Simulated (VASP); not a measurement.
# SiC2N4 (Pn-3m) in VASP: further runs, part 2 of 2

VASP 6.6.1. Earlier steps stand in the parts before.

## Step 3: Electric field gradients, PBE

Contents of INCAR:

```
SYSTEM = SiC2N4
  PREC = Accurate
  ENCUT = 520
  EDIFF = 1E-8
  ISMEAR = 0
  SIGMA = 0.01
  LREAL = .FALSE.
  LASPH = .TRUE.
  NELM = 100
  ALGO = Normal
  ISIF = 2
  LWAVE = .FALSE.
  LCHARG = .FALSE.
  GGA = PE
  LEFG = .TRUE.
  NBANDS = 45
```

Contents of KPOINTS:

```
Automatic mesh
0
G
  3 3 3
  0 0 0
```

Contents of POSCAR:

```
SiC2N4
1.0
    6.6843780000      0.0000000000      0.0000000000
    0.0000000000      6.6843780000      0.0000000000
    0.0000000000      0.0000000000      6.6843780000
Si C N
2 4 8
Direct
    0.5000000000      0.5000000000      0.5000000000
    0.0000000000      0.0000000000      0.0000000000
    0.7500000000      0.2500000000      0.2500000000
    0.2500000000      0.2500000000      0.7500000000
    0.7500000000      0.7500000000      0.7500000000
    0.2500000000      0.7500000000      0.2500000000
    0.1455410000      0.8544590000      0.1455410000
    0.6455410000      0.6455410000      0.6455410000
    0.8544590000      0.8544590000      0.8544590000
    0.3544590000      0.6455410000      0.3544590000
    0.3544590000      0.3544590000      0.6455410000
    0.6455410000      0.3544590000      0.3544590000
    0.1455410000      0.1455410000      0.8544590000
    0.8544590000      0.1455410000      0.1455410000
```

Potentials or basis: VASP PAW PBE potentials, release 64 (Si, C, N).

On the command line:

```bash
> cat potpaw_PBE.64/Si/POTCAR potpaw_PBE.64/C/POTCAR potpaw_PBE.64/N/POTCAR > POTCAR
> mpirun -np 1 vasp_std > vasp.out
```

OUTCAR:

```text
SYSTEM = SiC2N4
   PREC = Accurate
   ENCUT = 520
   EDIFF = 1E-8
   ISMEAR = 0
   LREAL = .FALSE.
   LASPH = .TRUE.
   NELM = 100
   ISIF = 2
   GGA = PE

 ion  position               nearest neighbor table
   1  0.500  0.500  0.500-   8 1.69  10 1.69  11 1.69  12 1.69
   2  0.000  0.000  0.000-   7 1.69   9 1.69  13 1.69  14 1.69
   3  0.750  0.250  0.250-  12 1.21  14 1.21
   4  0.250  0.250  0.750-  11 1.21  13 1.21
   5  0.750  0.750  0.750-   8 1.21   9 1.21
   6  0.250  0.750  0.250-   7 1.21  10 1.21
   7  0.146  0.854  0.146-   6 1.21   2 1.69
   8  0.646  0.646  0.646-   5 1.21   1 1.69
   9  0.854  0.854  0.854-   5 1.21   2 1.69
  10  0.354  0.646  0.354-   6 1.21   1 1.69
  11  0.354  0.354  0.646-   4 1.21   1 1.69
  12  0.646  0.354  0.354-   3 1.21   1 1.69
  13  0.146  0.146  0.854-   4 1.21   2 1.69
  14  0.854  0.146  0.146-   3 1.21   2 1.69

  LATTYP: Found a simple cubic cell.
 ALAT       =     6.6843780000

  Lattice vectors:

 A1 = (   6.6843780000,   0.0000000000,   0.0000000000)
 A2 = (   0.0000000000,   6.6843780000,   0.0000000000)
 A3 = (   0.0000000000,   0.0000000000,   6.6843780000)

Analysis of symmetry for initial positions (statically):
=====================================================================
 Subroutine PRICEL returns:
 Original cell was already a primitive cell.

 Routine SETGRP: Setting up the symmetry group for a
 simple cubic supercell.

 Subroutine GETGRP returns: Found 48 space group operations
 (whereof 24 operations were pure point group operations)
 out of a pool of 48 trial point group operations.

The static configuration has the point symmetry T_d .
 The point group associated with its full space group is O_h .

Analysis of symmetry for dynamics (positions and initial velocities):
=====================================================================
 Subroutine PRICEL returns:
 Original cell was already a primitive cell.
[... 391 lines left out ...]
      0.97285      0.97285      5.71153        -0.001918     -0.001918      0.001918
      5.71153      0.97285      0.97285         0.001918     -0.001918     -0.001918
 -----------------------------------------------------------------------------------
    total drift:                               -0.000000     -0.000000     -0.000000

  FREE ENERGIE OF THE ION-ELECTRON SYSTEM (eV)
  ---------------------------------------------------
  free  energy   TOTEN  =      -117.1578953344 eV

  energy  without entropy=     -117.1578953344  energy(sigma->0) =     -117.15789533

 Electric field gradients (V/A^2)
---------------------------------------------------------------------
 ion       V_xx      V_yy      V_zz      V_xy      V_xz      V_yz
---------------------------------------------------------------------
   1      -0.000    -0.000    -0.000    -0.000    -0.000    -0.000
   2      -0.000    -0.000    -0.000    -0.000     0.000    -0.000
   3      -0.000     0.000     0.000    23.074    23.074   -23.074
   4       0.000     0.000     0.000   -23.074    23.074    23.074
   5       0.000    -0.000     0.000   -23.074   -23.074   -23.074
   6       0.000     0.000     0.000    23.074   -23.074    23.074
   7      -0.000    -0.000     0.000   -16.249    16.249   -16.249
   8      -0.000    -0.000     0.000    16.249    16.249    16.249
   9      -0.000    -0.000     0.000    16.249    16.249    16.249
  10      -0.000    -0.000     0.000   -16.249    16.249   -16.249
  11      -0.000    -0.000     0.000    16.249   -16.249   -16.249
  12      -0.000    -0.000     0.000   -16.249   -16.249    16.249
  13      -0.000    -0.000     0.000    16.249   -16.249   -16.249
  14      -0.000    -0.000     0.000   -16.249   -16.249    16.249
---------------------------------------------------------------------

 Electric field gradients after diagonalization (V/A^2)
 (convention: |V_zz| > |V_xx| > |V_yy|)
----------------------------------------------------------------------
 ion       V_xx      V_yy      V_zz     asymmetry (V_yy - V_xx)/ V_zz
----------------------------------------------------------------------
   1      -0.000    -0.000    -0.000      -0.220
   2      -0.000    -0.000    -0.000      -0.103
   3      23.074    23.074   -46.147       0.000
   4      23.074    23.074   -46.147       0.000
   5      23.074    23.074   -46.147       0.000
   6      23.074    23.074   -46.147       0.000
   7     -16.249   -16.249    32.499       0.000
   8     -16.249   -16.249    32.499       0.000
   9     -16.249   -16.249    32.499       0.000
  10     -16.249   -16.249    32.499       0.000
  11     -16.249   -16.249    32.499       0.000
  12     -16.249   -16.249    32.499       0.000
  13     -16.249   -16.249    32.499       0.000
  14     -16.249   -16.249    32.499       0.000
----------------------------------------------------------------------

           NMR quadrupolar parameters

 Cq : quadrupolar parameter    Cq=e*Q*V_zz/h
 eta: asymmetry parameters     (V_yy - V_xx)/ V_zz
 Q  : nuclear electric quadrupole moment in mb (millibarn)
----------------------------------------------------------------------
 ion       Cq(MHz)       eta       Q (mb)
----------------------------------------------------------------------
   1      -0.000      -0.220       1.000
   2      -0.000      -0.103       1.000
   3      -0.112       0.000       1.000
   4      -0.112       0.000       1.000
   5      -0.112       0.000       1.000
   6      -0.112       0.000       1.000
   7       0.079       0.000       1.000
   8       0.079       0.000       1.000
   9       0.079       0.000       1.000
  10       0.079       0.000       1.000
  11       0.079       0.000       1.000
  12       0.079       0.000       1.000
  13       0.079       0.000       1.000
  14       0.079       0.000       1.000
----------------------------------------------------------------------
```

OSZICAR:

```text
N       E                     dE             d eps       ncg     rms          rms(c)
DAV:   1     0.449176219164E+03    0.44918E+03   -0.28577E+04   360   0.119E+03
DAV:   2    -0.771440541601E+02   -0.52632E+03   -0.51393E+03   505   0.290E+02
DAV:   3    -0.130521094082E+03   -0.53377E+02   -0.53007E+02   440   0.989E+01
[... 11 lines left out ...]
DAV:  15    -0.117157895342E+03    0.28555E-06   -0.49558E-07   416   0.341E-03    0.154E-03
DAV:  16    -0.117157895308E+03    0.33935E-07   -0.10621E-07   459   0.127E-03    0.300E-04
DAV:  17    -0.117157895321E+03   -0.13532E-07   -0.43200E-09   304   0.331E-04    0.118E-04
DAV:  18    -0.117157895334E+03   -0.13038E-07   -0.75058E-10   283   0.144E-04    0.683E-05
DAV:  19    -0.117157895334E+03    0.51841E-10   -0.17515E-10   280   0.616E-05
   1 F= -.11715790E+03 E0= -.11715790E+03  d E =-.145072E-23
```

It took 40 s on 1 thread of AMD EPYC 9R45 (Zen 5), shared host; peak memory 0.33 GiB.

Results:

```yaml
Free_energy: -117.1579 eV
Pressure: 0.0 GPa
Largest_force: 0.003 eV/Å
Band_gap_on_the_k_mesh: 4.26 eV, indirect (least direct gap 4.27 eV)
```

Forces in eV/Å, atoms in the order of the input:
```
Si   0.000  0.000  0.000
Si   0.000  0.000  0.000
C    0.000  0.000  0.000
C    0.000  0.000  0.000
C    0.000  0.000  0.000
C    0.000  0.000  0.000
N   -0.002  0.002 -0.002
N   -0.002 -0.002 -0.002
N    0.002  0.002  0.002
N    0.002 -0.002  0.002
N    0.002  0.002 -0.002
N   -0.002  0.002  0.002
N   -0.002 -0.002  0.002
N    0.002 -0.002 -0.002
```

Electric field gradients, principal values (V/Å²):
| atom | Vxx | Vyy | Vzz |
| --- | --- | --- | --- |
| 1 Si | 0.000 | 0.000 | 0.000 |
| 2 Si | 0.000 | 0.000 | 0.000 |
| 3 C | 23.074 | 23.074 | -46.147 |
| 4 C | 23.074 | 23.074 | -46.147 |
| 5 C | 23.074 | 23.074 | -46.147 |
| 6 C | 23.074 | 23.074 | -46.147 |
| 7 N | -16.249 | -16.249 | 32.499 |
| 8 N | -16.249 | -16.249 | 32.499 |
| 9 N | -16.249 | -16.249 | 32.499 |
| 10 N | -16.249 | -16.249 | 32.499 |
| 11 N | -16.249 | -16.249 | 32.499 |
| 12 N | -16.249 | -16.249 | 32.499 |
| 13 N | -16.249 | -16.249 | 32.499 |
| 14 N | -16.249 | -16.249 | 32.499 |

Caveat: the standard files for N, O and F lose accuracy on very short bonds; an odd mesh through Γ misses points on the zone boundary, where band edges often lie.
